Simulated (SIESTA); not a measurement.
Crystal: NiO2.

```
Ni O
1.0
     2.43770   -1.40705    0.00000
     2.43770    1.40705    0.00000
    -1.60732    0.00000    4.52531
Ni O
1 2
Direct
  0.00000 0.00000 0.00000
  0.26200 0.26200 0.76900
  0.73800 0.73800 0.23100
```

Base run:

- Program: SIESTA 5.4.2
- Functional: PBEsol
- Potentials or basis: PseudoDojo 0.4 standard (PBEsol files)
- Basis: DZP (energy shift 0.003 Ry; two zetas on semicore shells)
- Grid cutoff: 800 Ry
- Energy shift: 0.003 Ry
- k mesh: 11 × 11 × 6
- Occupations: fermi-dirac, width 0.05 eV
- Spin: collinear spin, ferromagnetic start
- Starting moments: [1.0, 0.0, 0.0] μB

Its results: band gap on the k mesh 0.60 eV, indirect (least direct gap 0.76 eV); pressure -16.2 GPa; net moment 0.00 μB per cell; largest force 1.768 eV/Å.

The run is repeated on the same cell with these changes: functional from PBEsol to LDA; potentials or basis from PseudoDojo 0.4 standard (PBEsol files) to PseudoDojo 0.4 standard (LDA files). What comes out?

Band gap on the k mesh 0.55 eV, indirect (least direct gap 0.71 eV); pressure -22.3 GPa; net moment 0.00 μB per cell; largest force 2.078 eV/Å.

Caveats: short orbitals over semicore shells can move pressures by several GPa; the basis of atomic orbitals isn't converged, which shifts pressures, moduli and gaps; forces of over 1 eV/Å show positions far from the minimum, so gaps and moduli don't describe the material at rest; so large a pressure means that the cell lies far from this level's equilibrium, or that cutoff or potentials fall short (some runs); an odd mesh through Γ misses points on the zone boundary, where band edges often lie (some runs).

Wall-clock times with 3 atoms in the input: LDA band structure, 80 s on one thread of Arm Neoverse V2; PBEsol single point, 97 s on one thread of Arm Neoverse V1. Launch command: `siesta NiO2.fdf > NiO2.out 2>&1`. The times give a sense of scale, and aren't a controlled comparison. The hosts were shared with other jobs.
